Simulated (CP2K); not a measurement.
## AlNi3 under changes of volume

One of the cells (10.998 Å³/atom); the others are scaled copies at fixed shape and fractional positions:

```
Ni Al
1.0
     3.96247    0.00000    0.00000
     1.98123    3.43160    0.00000
     1.98123    1.14387    3.23534
Ni Al
3 1
Direct
  0.75000 0.75000 0.75000
  0.00000 0.00000 0.00000
  0.25000 0.25000 0.25000
  0.50000 0.50000 0.50000
```

The cell comes from a database or a generator and needn't be the stable form of this composition.

```yaml
Program: CP2K 2026.2
Functional: PBEsol
Potentials_or_basis: GTH_POTENTIALS Ni GTH-PBE-q18; POTENTIAL_UZH Al GTH-PBE-q3; TZVP-MOLOPT-SR-GTH, TZVP-MOLOPT-PBE-GTH basis
Density_cutoff: 8163 eV
k_mesh: 8 × 8 × 8
Occupations: fermi-dirac, width 0.05 eV
Spin: collinear spin, ferromagnetic start
Starting_moments: "[1.0, 1.0, 1.0, 0.0] μB"
```

```csv
volume (Å³/atom),energy over the lowest point (meV/atom),pressure (GPa)
10.338,28.40,14.5
10.558,?,?
10.778,3.06,4.5
10.998,0.00,0.2
11.218,2.46,-3.6
11.438,9.85,-7.0
11.658,21.67,-10.0
```

Task: What does the run at 10.558 Å³/atom give?

Result: Energy over the lowest point 12.29 meV/atom; pressure 9.2 GPa.

Worked out: A Birch-Murnaghan fit of order 3 (a polynomial in V^(-2/3)) to the other rows has its minimum at 11.01 Å³/atom with B0 = V·E''(V) = 200 GPa and B' = 4.5. It gives 12.28 meV/atom at 10.558 Å³/atom, against the run's 12.29, and -dE/dV = 9.1 GPa, against 9.2.

Energies are extrapolated to zero smearing.

Caveats: the potentials were made for another functional, which shifts forces and pressure; the basis of atomic orbitals isn't converged, which shifts pressures, moduli and gaps.

Time and hardware: 7 timed runs behind this (PBEsol single point; inputs of 4 atoms) took 1.7 to 2.9 min of wall time each (median 2.8 min), on 3 MPI ranks of Arm Neoverse V1. Launch command: `OMP_NUM_THREADS=1 mpirun -n 3 cp2k.psmp -i alni3_eos.inp -o alni3_eos.out`. The hosts were shared with other jobs, which can slow a run.
